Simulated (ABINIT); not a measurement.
# CsGeBr3: single point with PBEsol

The system is CsGeBr3.

```xyz
5
Lattice="3.9693 2.2917 3.3350 -3.9693 2.2917 3.3350 0.0000 -4.5833 3.3350" Properties=species:S:1:pos:R:3 pbc="T T T"
Cs    0.0000    0.0000    0.0130
Br    1.8926   -1.0927    3.4671
Br    0.0000    2.1854    3.4671
Br   -1.8926   -1.0927    3.4671
Ge    0.0000    0.0000    4.7732
```

The cell comes from a database or a generator and needn't be the stable form of this composition.

```
Program             : ABINIT 10.8.3 (patched build)
Task                : single point
Functional          : PBEsol
Potentials or basis : PseudoDojo NC SR PBEsol v0.4.1 standard
Cutoff              : 952 eV
k mesh              : 4 × 4 × 4
Occupations         : fermi-dirac, width 0.05 eV
Spin                : no spin polarisation
```

* Pressure: -0.8 GPa
* Largest force: 0.074 eV/Å
* Band gap on the k mesh: 1.14 eV, direct
* Valence electrons inside the program's atomic spheres: Cs 4.47; Br 4.21; Ge 11.41

Forces in eV/Å, atoms in the order of the input:
```
Cs   0.000  0.000  0.001
Br   0.022 -0.013 -0.025
Br   0.000  0.026 -0.025
Br  -0.022 -0.013 -0.025
Ge   0.000  0.000  0.074
```

Levels at points of the mesh, in eV from the valence-band top:
```tsv
k point	band 18	band 19	band 20	band 21	band 22	band 23	band 24	band 25	band 26	band 27
(0.00, 0.00, 0.00)	-2.47	-2.34	-2.21	-2.21	-2.16	2.92	3.84	3.84	4.08	4.42
(0.50, 0.00, 0.00)	-2.59	-2.47	-2.47	-2.34	-1.58	2.12	4.45	4.60	4.92	5.08
(0.50, 0.50, 0.00)	-2.76	-2.57	-2.53	-1.85	-0.77	1.65	1.82	4.60	5.15	5.59
(0.50, 0.50, 0.50)	-2.97	-1.85	-1.85	-1.83	0.00	1.14	1.33	1.33	4.46	4.95
```

Run time: 4.8 min on 1 thread of Arm Neoverse V1, with other jobs on the host, peak memory 0.18 GiB.

Caveat: spin-orbit coupling is left out, which moves the levels of the heavy elements. A k mesh can miss the band edges.
